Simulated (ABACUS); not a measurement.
# TiRh (Pm-3m) in ABACUS: equation of state

How stiff is TiRh in PBE, and what volume does it want? The cell is scaled to several volumes.

Everything below comes from runs of ABACUS 3.10.1. Logs are shortened: lines on timing, memory, paths and dates and some standing lists are left out, and cuts for length are marked.

**1. The crystal as given**

It takes space group Pm-3m (No. 221, cubic). The conventional cell has a = 3.115 Å, b = 3.115 Å, c = 3.115 Å, α = 90.00°, β = 90.00°, γ = 90.00°. Rh (site symmetry m-3m) has 8 Ti at 2.70 Å as nearest neighbours. Around Ti (site symmetry m-3m) lie 8 Rh at 2.70 Å.

The cell comes from a database or a generator and needn't be the stable form of this composition.

**2. Equation of state, PBE, 14.21 Å³/atom (volume scaled by 0.94)**

Contents of INPUT:

```
INPUT_PARAMETERS
suffix              TiRh
calculation         scf
basis_type          pw
pseudo_dir          ./
symmetry            1
dft_functional      pbe
ecutwfc             89
pseudo_rcut         10
nspin               1
nbands              19
ks_solver           dav
smearing_method     fd
smearing_sigma      0.00367493
scf_thr             1e-08
scf_nmax            100
mixing_type         broyden
mixing_beta         0.7
cal_force           1
cal_stress          1
kpar                4
```

Contents of STRU:

```
ATOMIC_SPECIES
Rh 102.9055 Rh.upf
Ti 47.8670 Ti.upf

LATTICE_CONSTANT
1.8897261246

LATTICE_VECTORS
3.0516086050 0.0000000000 0.0000000000
0.0000000000 3.0516086050 0.0000000000
0.0000000000 0.0000000000 3.0516086050

ATOMIC_POSITIONS
Direct

Rh
0.0
1
0.0000000000 0.0000000000 0.0000000000 1 1 1

Ti
0.0
1
0.5000000000 0.5000000000 0.5000000000 1 1 1
```

Contents of KPT:

```
K_POINTS
0
Gamma
9 9 9 0 0 0
```

Potentials or basis: PseudoDojo NC SR 0.4.1 PBE standard, plane waves.

On the command line:

```console
$ OMP_NUM_THREADS=1 mpirun -np 4 abacus > log
```

running log:

```text
ABACUS v3.10.1

               Atomic-orbital Based Ab-initio Computation at UStc

 ------------------------------------------------------------------------------------

 READING GENERAL INFORMATION
                           global_out_dir = OUT.TiRh/
                           global_in_card = INPUT
                               pseudo_dir = ./
[... 8 lines left out ...]

 READING ATOM TYPE 1
                               atom label = Rh
                      L=0, number of zeta = 1
                      L=1, number of zeta = 1
                      L=2, number of zeta = 1
             number of atom for this type = 1

 READING ATOM TYPE 2
                               atom label = Ti
                      L=0, number of zeta = 1
                      L=1, number of zeta = 1
                      L=2, number of zeta = 1
             number of atom for this type = 1

                        TOTAL ATOM NUMBER = 2
DIRECT COORDINATES
    atom                   x                   y                   z     mag                  vx                  vy                  vz
taud_Rh1            0.0000000000        0.0000000000        0.0000000000  0.0000        0.0000000000        0.0000000000        0.0000000000
taud_Ti1            0.5000000000        0.5000000000        0.5000000000  0.0000        0.0000000000        0.0000000000        0.0000000000

                          Volume (Bohr^3) = 191.771
                             Volume (A^3) = 28.4175

 Lattice vectors: (Cartesian coordinate: in unit of a_0)
             +3.05161                  +0                  +0
                   +0            +3.05161                  +0
                   +0                  +0            +3.05161
 Reciprocal vectors: (Cartesian coordinate: in unit of 2 pi/a_0)
            +0.327696                  -0                  +0
                   -0           +0.327696                  -0
                   +0                  -0           +0.327696
 The esolver type has been set to : ksdft_pw

                PAO radial cut off (Bohr) = 10

 Read in pseudopotential file is Rh.upf
                     pseudopotential type = NC
          exchange-correlation functional = PBE
                 nonlocal core correction = 1
                        valence electrons = 17
                                     lmax = 2
                           number of zeta = 4
[... 7 lines left out ...]
                PAO radial cut off (Bohr) = 10

 Read in pseudopotential file is Ti.upf
                     pseudopotential type = NC
          exchange-correlation functional = PBE
                 nonlocal core correction = 1
                        valence electrons = 12
                                     lmax = 2
                           number of zeta = 4
[... 5 lines left out ...]
                           L of projector = 2
                           L of projector = 2
     initial pseudo atomic orbital number = 20

 SETUP THE ELECTRONS NUMBER
            electron number of element Rh = 17
      total electron number of element Rh = 17
            electron number of element Ti = 12
      total electron number of element Ti = 12
            AUTOSET number of electrons:  = 29
                           occupied bands = 15
                                   NBANDS = 19
                                   NLOCAL = 18

%%%%%%%%%%%%%%%%%%%%%%%%%%%%%%%%%%%%%%%%%%%%%%%%%%%%%%%%%%%%%%%%%%%%%%%%%%%%%%%%%%%%%%%%%%%%%%%%%%%%%%%%%%
 Warning: the number of valence electrons in pseudopotential > 9 for Rh: [Kr] 4d8 5s1
 Warning: the number of valence electrons in pseudopotential > 4 for Ti: [Ar] 3d2 4s2
 Pseudopotentials with additional electrons can yield (more) accurate outcomes, but may be less efficient.
 If you're confident that your chosen pseudopotential is appropriate, you can safely ignore this warning.
%%%%%%%%%%%%%%%%%%%%%%%%%%%%%%%%%%%%%%%%%%%%%%%%%%%%%%%%%%%%%%%%%%%%%%%%%%%%%%%%%%%%%%%%%%%%%%%%%%%%%%%%%%

 SETUP THE PLANE WAVE BASIS
 energy cutoff for charge/potential (unit:Ry) = 356
            fft grid for charge/potential = [ 36, 36, 36 ]
                        fft grid division = [ 1, 1, 1 ]
        big fft grid for charge/potential = [ 36, 36, 36 ]
                                     nbxx = 46656
                                     nrxx = 46656

 SETUP PLANE WAVES FOR CHARGE/POTENTIAL
                    number of plane waves = 21823
                         number of sticks = 949

 PARALLEL PW FOR CHARGE/POTENTIAL
     PROC   COLUMNS(POT)             PW
        1            949          21823
 --------------- sum -------------------
        1            949          21823
                            number of |g| = 252
                                  max |g| = 32.108
                                  min |g| = 0

----------- Double Check Mixing Parameters Begin ------------
mixing_type: broyden
mixing_beta: 0.7
mixing_gg0: 1
mixing_gg0_min: 0.1
mixing_ndim: 8
----------- Double Check Mixing Parameters End ------------

 LATTICE VECTORS: (CARTESIAN COORDINATE: IN UNIT OF A0)
[... 25 lines left out ...]
               POINT GROUP IN SPACE GROUP = O_h

 SETUP K-POINTS
                                    nspin = 1
                   Input type of k points = Monkhorst-Pack(Gamma)
                                   nkstot = 729
                       right hand lattice = 1
(for reciprocal lattice: )
                             BRAVAIS TYPE = 1
                     BRAVAIS LATTICE NAME = 01. Cubic P (simple)
                                    ibrav = 1
                       right hand lattice = 1
(for k-lattice: )
                             BRAVAIS TYPE = 1
                     BRAVAIS LATTICE NAME = 01. Cubic P (simple)
                                    ibrav = 1
                       right hand lattice = 1
                        ROTATION MATRICES = 48
                               nkstot_ibz = 35
K-POINTS REDUCTION ACCORDING TO SYMMETRY
     IBZ    DIRECT_X    DIRECT_Y    DIRECT_Z  WEIGHT  ibz2bz
       1  0.00000000  0.00000000  0.00000000  0.0014       0
       2  0.11111111  0.00000000  0.00000000  0.0082       1
       3  0.22222222  0.00000000  0.00000000  0.0082       2
       4  0.33333333  0.00000000  0.00000000  0.0082       3
       5  0.44444444  0.00000000  0.00000000  0.0082       4
       6  0.11111111  0.11111111  0.00000000  0.0165      10
[... 22 lines left out ...]
      29  0.33333333  0.33333333  0.22222222  0.0329     192
      30  0.44444444  0.33333333  0.22222222  0.0658     193
[... 5 further k points ...]

                               nkstot now = 35
[... K-POINTS DIRECT COORDINATES: 35 rows ...]

           k-point number in this process = 9
       minimum distributed K point number = 8
[... stars of the k points ...]

[... K-POINTS CARTESIAN COORDINATES: 9 rows ...]

[... K-POINTS DIRECT COORDINATES: 9 rows ...]

 SETUP PLANE WAVES FOR WAVE FUNCTIONS
     energy cutoff for wavefunc (unit:Ry) = 89
              fft grid for wave functions = [ 36, 36, 36 ]
                    number of plane waves = 3191
                         number of sticks = 261

 PARALLEL PW FOR WAVE FUNCTIONS
     PROC   COLUMNS(POT)             PW
        1            261           3191
 --------------- sum -------------------
        1            261           3191

 SETUP NONLOCAL PSEUDOPOTENTIALS IN PLANE WAVE BASIS
 Rh non-local projectors:
 projector 1 L=0
 projector 2 L=0
 projector 3 L=1
 projector 4 L=1
 projector 5 L=2
 projector 6 L=2
 Ti non-local projectors:
 projector 1 L=0
 projector 2 L=0
 projector 3 L=1
 projector 4 L=1
 projector 5 L=2
 projector 6 L=2
      TOTAL NUMBER OF NONLOCAL PROJECTORS = 36

 Init Non-Local PseudoPotential table :
 Init Non-Local-Pseudopotential done.

                                     npwx = 2741

 Make real space PAO into reciprocal space.
       max mesh points in Pseudopotential = 1001
     dq(describe PAO in reciprocal space) = 0.01
                                    max q = 1136

 number of pseudo atomic orbitals for Rh is 4
WARNING: norm of atomic wavefunction # 3 of atomic type Rh is 0.999998, renormalized
WARNING: norm of atomic wavefunction # 4 of atomic type Rh is 0.999701, renormalized

 number of pseudo atomic orbitals for Ti is 4
WARNING: norm of atomic wavefunction # 3 of atomic type Ti is 0.999984, renormalized
WARNING: norm of atomic wavefunction # 4 of atomic type Ti is 0.999619, renormalized

 -------------------------------------------
 SELF-CONSISTENT
 -------------------------------------------
                                 init_chg = atomic

 PW ALGORITHM --------------- ION=   1  ELEC=   1--------------------------------

 Density error is 0.411793659826
                          Error Threshold = 0.01
----------------------------------------------------------
     Energy           Rydberg                 eV
----------------------------------------------------------
 E_KohnSham     -353.1642169808      -4805.0456806479
 E_Harris       -360.2607368438      -4901.5987867548
 E_Fermi        1.5351696144         20.8870541527
----------------------------------------------------------
[... 87 lines left out ...]
 Density error is 9.40577338652e-10
                          Error Threshold = 7.55581572017e-10
----------------------------------------------------------
     Energy           Rydberg                 eV
----------------------------------------------------------
 E_KohnSham     -353.3903920404      -4808.1229502032
 E_KS(sigma->0) -353.3893273855      -4808.1084648307
 E_Harris       -353.3905378379      -4808.1249338795
 E_band         -16.4625049451       -223.9838706068
 E_one_elec     -90.9421445854       -1237.3313547013
 E_Hartree      62.7643650055        853.9529954272
 E_xc           -55.4308050698       -754.1747936771
 E_Ewald        -269.7796780810      -3670.5408265069
 E_entropy(-TS) -0.0021293097        -0.0289707451
 E_descf        0.0000000000         0.0000000000
 E_exx          0.0000000000         0.0000000000
 E_Fermi        1.4672105362         19.9624234576
----------------------------------------------------------

 charge density convergence is achieved
 final etot is -4808.1229502 eV
 EFERMI = 19.962423458 eV

 STATE ENERGY(eV) AND OCCUPATIONS    NSPIN == 1
 1/9 kpoint (Cartesian) = 0.0000 0.0000 0.0000 (2721 pws)
       1       -59.1573     0.00274348
       2       -37.5692     0.00274348
       3       -27.0225     0.00274348
       4       -27.0225     0.00274348
       5       -27.0225     0.00274348
       6       -13.7157     0.00274348
[... 104 lines left out ...]
       6       -13.7505      0.0329218
[... 11 lines left out ...]
      18        21.7983    3.72499e-18
      19        22.5765    6.48984e-25

[... levels at 3 further k points ...]

------------------------------------------------------------------------------------------
 TOTAL-FORCE (eV/Angstrom)
------------------------------------------------------------------------------------------
                       Rh1         0.0000000000         0.0000000000         0.0000000000
                       Ti1         0.0000000000         0.0000000000         0.0000000000
------------------------------------------------------------------------------------------

----------------------------------------------------------------
 TOTAL-STRESS (KBAR)
----------------------------------------------------------------
       123.7957801858        -0.0000000000        -0.0000000000
        -0.0000000000       123.7957801858        -0.0000000000
         0.0000000000        -0.0000000000       123.7957801858
----------------------------------------------------------------
 TOTAL-PRESSURE: 123.795780 KBAR

 --------------------------------------------
 !FINAL_ETOT_IS -4808.1229502032165328 eV
 --------------------------------------------
```

Run time: 11 s. Hardware: 4 MPI ranks of Intel Xeon Platinum 8259CL at 2.50GHz (Skylake/Cascade Lake), shared host; peak memory 0.32 GiB.

What came out:

```
Free energy            : -4808.1230 eV
Pressure               : 12.4 GPa
Band gap on the k mesh : none (metal or under the smearing width)
```

**3. Equation of state, PBE, 14.51 Å³/atom (volume scaled by 0.96)**

INPUT is that of step 2.

STRU, as its differences from that of step 2:

```diff
@@ -8,5 +8,5 @@
 LATTICE_VECTORS
-3.0516086050 0.0000000000 0.0000000000
-0.0000000000 3.0516086050 0.0000000000
-0.0000000000 0.0000000000 3.0516086050
+3.0730995146 0.0000000000 0.0000000000
+0.0000000000 3.0730995146 0.0000000000
+0.0000000000 0.0000000000 3.0730995146
```

KPT is that of step 2.

Potentials or basis: PseudoDojo NC SR 0.4.1 PBE standard, plane waves.

On the command line:

```console
$ OMP_NUM_THREADS=1 mpirun -np 4 abacus > log
```

Wall time 9.9 s (4 MPI ranks of Intel Xeon Platinum 8259CL at 2.50GHz (Skylake/Cascade Lake), shared host); peak memory 0.32 GiB.

It converged, with:

- Free energy: -4808.1606 eV
- Pressure: 7.5 GPa
- Band gap on the k mesh: none (metal or under the smearing width)

(Part 1 of 2 ends here.)
